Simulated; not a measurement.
## Structures of ZrP2: which is lowest?

Plane-wave DFT with scalar-relativistic PAW potentials, cutoff 420 eV, Γ-centred meshes chosen by cell and gap, Gaussian smearing with energies taken to zero width. Every cell was relaxed (cell and atoms) in a run of its own, within the symmetry of its start. Functional: PBEsol.

Relaxed structures (starts from databases or built by putting these elements on another compound's sites):
A. Cmcm, 6 atoms in the computed cell, a = 3.488 Å, b = 14.267 Å, c = 3.831 Å; sites (symmetry × multiplicity) Zr m2m × 4, P m2m × 4 + m2m × 4; start: built
B. P-3m1, 3 atoms in the computed cell, a = 3.149 Å, c = 5.643 Å; sites (symmetry × multiplicity) Zr -3m. × 1, P 3m. × 2; start: built

Question: Rank them by energy. Could pressure change the order?

Answer:
| structure | group | E − E(lowest) (meV/atom) | V (Å³/atom) | gap on mesh (eV) |
| --- | --- | --- | --- | --- |
| A | Cmcm | 0.0 | 15.89 | 0.00 |
| B | P-3m1 | 429 | 16.16 | 0.00 |

A is lowest, 429 meV/atom under B. The lowest is also the densest of these, so pressure wouldn't bring one of the others in at first order. Other structures may lie lower than all of these, and vibrations aren't counted.

Run times: of two timed runs behind this (PBEsol cell relaxation; inputs of 3 to 6 atoms), the shorter took 84 s of wall time and the longer 1.7 min, on one thread of Intel Xeon 6975P-C (Granite Rapids) or Intel Xeon Platinum 8175M (Skylake/Cascade Lake). The hosts were shared, and the program was a development build.
